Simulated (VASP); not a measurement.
Write the native input for VASP 6.6.1 that does the following.

* Task: relaxation of cell and atoms
* Functional: PBE
* Potentials or basis: VASP PAW PBE potentials, release 54 (Te, Mg)
* Cutoff: 600 eV
* k mesh: 7 × 7 × 4
* Occupations: fermi-dirac, width 0.05 eV
* Spin: no spin polarisation
* Further INCAR settings: ALGO = Normal; EDIFF = 1e-07; IBRION = 2; EDIFFG = -0.005; NSW = 40; ISIF = 3

The structure of MgTe lies in POSCAR:

```
MgTe
1.0
    4.5200000000      0.0000000000      0.0000000000
   -2.2600000000      3.9144348251      0.0000000000
    0.0000000000      0.0000000000      7.3300000000
Te Mg
2 2
Direct
    0.6666666667      0.3333333333      0.8850000000
    0.3333333333      0.6666666667      0.3850000000
    0.6666666667      0.3333333333      0.5000000000
    0.3333333333      0.6666666667      0.0000000000
```

One way to write it, as run:

INCAR

```
  PREC = Accurate
  ENCUT = 600
  EDIFF = 1E-7
  ISMEAR = -1
  SIGMA = 0.05
  LREAL = F
  LASPH = T
  NELM = 60
  ALGO = Normal
  ISIF = 3
  LWAVE = F
  LCHARG = F
  GGA = PE
  IBRION = 2
  NSW = 40
  EDIFFG = -0.005
```

KPOINTS

```
regular mesh
0
Gamma
  7 7 4
```

Potentials or basis: VASP PAW PBE potentials, release 54 (Te, Mg).

Command:

```bash
$ cat potpaw_PBE.54/Te/POTCAR potpaw_PBE.54/Mg/POTCAR > POTCAR
$ mpirun -np 1 vasp_std > vasp.out
```

It gave:

```yaml
Relaxed_volume: 34.47 Å³/atom
Relaxed_cell: a = 4.607 Å, b = 4.607 Å, c = 7.499 Å, α = 90.00°, β = 90.00°, γ = 120.00°
Space_group_after_relaxing_to_0.05_Å: P6_3mc (No. 186)
Energy_gained_by_relaxing: 17.8 meV/atom
Ionic_steps: 10
Pressure_after_relaxing: 0.0 GPa
Band_gap_on_the_k_mesh: 2.37 eV, direct
```

Caveat: spin-orbit coupling is left out, which moves the levels of the heavy elements.

It took 2.5 min on 1 thread of Intel(R) Xeon(R) Platinum 8559C (Emerald Rapids), with other jobs on the host, peak memory 0.3 GiB.
